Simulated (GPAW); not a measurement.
Crystal: HfC.

```xyz
2
Lattice="0.0000 2.3250 2.3250 2.3250 0.0000 2.3250 2.3250 2.3250 0.0000" Properties=species:S:1:pos:R:3 pbc="T T T"
Hf    2.3250    2.3250    2.3250
C     0.0000    0.0000    0.0000
```

```yaml
Program: GPAW 26.7.0
Task: relaxation of cell and atoms
Functional: PBEsol
Dispersion: D3(BJ)
Potentials_or_basis: PAW data sets generated in the run's folder for this functional
Cutoff: 800 eV
Basis: pw
k_mesh: 10 × 10 × 10
Occupations: fermi-dirac, width 0.05 eV
Spin: no spin polarisation
```

At the start: pressure -10.0 GPa; volume 12.57 Å³/atom.

Question: How do energy, volume and symmetry change on relaxing?

Answer: Over 4 steps the energy falls by 15.7 meV/atom and the volume is 12.06 Å³/atom (-4.0 %); space group Fm-3m (No. 225, to 0.05 Å).

The path:
```csv
step,energy change (eV),largest force (eV/Å),pressure (GPa),volume (Å³)
1,0.0000,0.0000,-10.00,25.14
2,-0.0207,0.0000,-6.11,24.72
3,-0.0314,0.0000,0.28,24.10
4,-0.0315,0.0000,-0.01,24.12
```

Final structure:
```
CELL_PARAMETERS angstrom
0.00000 2.29339 2.29339
2.29339 0.00000 2.29339
2.29339 2.29339 0.00000
ATOMIC_POSITIONS crystal
Hf 0.50000 0.50000 0.50000
C 0.00000 0.00000 0.00000
```

Caveat: the real-space grid changes only in steps as the cell moves; pairwise dispersion overbinds metals, which lowers pressure and volume.

The PBEsol+D3(BJ) cell relaxation behind this (2 atoms in its input) took 1.9 min on one thread of Intel Xeon Platinum 8375C (Ice Lake). The host was shared, so the time is rough.
